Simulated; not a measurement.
**Ca4Sb2O: frozen normal mode**

The calculation used DFT PBEsol, scalar-relativistic, plane waves, PAW. The runs took a 420 eV cutoff, a Γ-centred 8×8×8 mesh and Gaussian smearing (0.05 eV). Spin–orbit coupling is left out, which matters for the heavy elements here. No spin polarisation. Energies are free energies at this smearing, counted from the undisturbed cell; pressure is positive in compression.

Reference structure (relaxed at this level; it needn't be the usual structure):

```
Ca Sb O
1.0
    -2.31989    2.31989    8.06185
     2.31989   -2.31989    8.06185
     2.31989    2.31989   -8.06185
Ca Sb O
4 2 1
Direct
  0.50000 0.00000 0.50000
  0.00000 0.50000 0.50000
  0.33511 0.33511 0.00000
  0.66489 0.66489 0.00000
  0.13948 0.13948 0.00000
  0.86052 0.86052 0.00000
  0.50000 0.50000 0.00000
```

A zone-centre mode of this cell is frozen in: each atom moves by x times its row below, so x is the largest displacement.
```
atom ux uy uz
 Ca1  -0.721  -0.693  0.000
 Ca2   0.707   0.707  0.000
 Ca3   0.137  -0.134  0.000
 Ca4   0.137  -0.134  0.000
 Sb5  -0.010   0.009  0.000
 Sb6  -0.010   0.009  0.000
  O7  -0.504   0.495  0.000
```

```
  x (Å)  ΔE (meV/cell)
-0.2000          409.9
-0.1000          101.5
 0.0000            0.0
 0.1500          229.3
```

**Question.** Predict the gap on the mesh (eV) at each point.

**Answer.**
| x (Å) | gap on the mesh (eV) |
| --- | --- |
| -0.2000 | 0.85 |
| -0.1000 | 0.82 |
| 0.0000 | 0.81 |
| 0.1500 | 0.83 |

Cost: 4 runs of about 12 core-minutes in all, on Arm Neoverse N1 (shared hosts).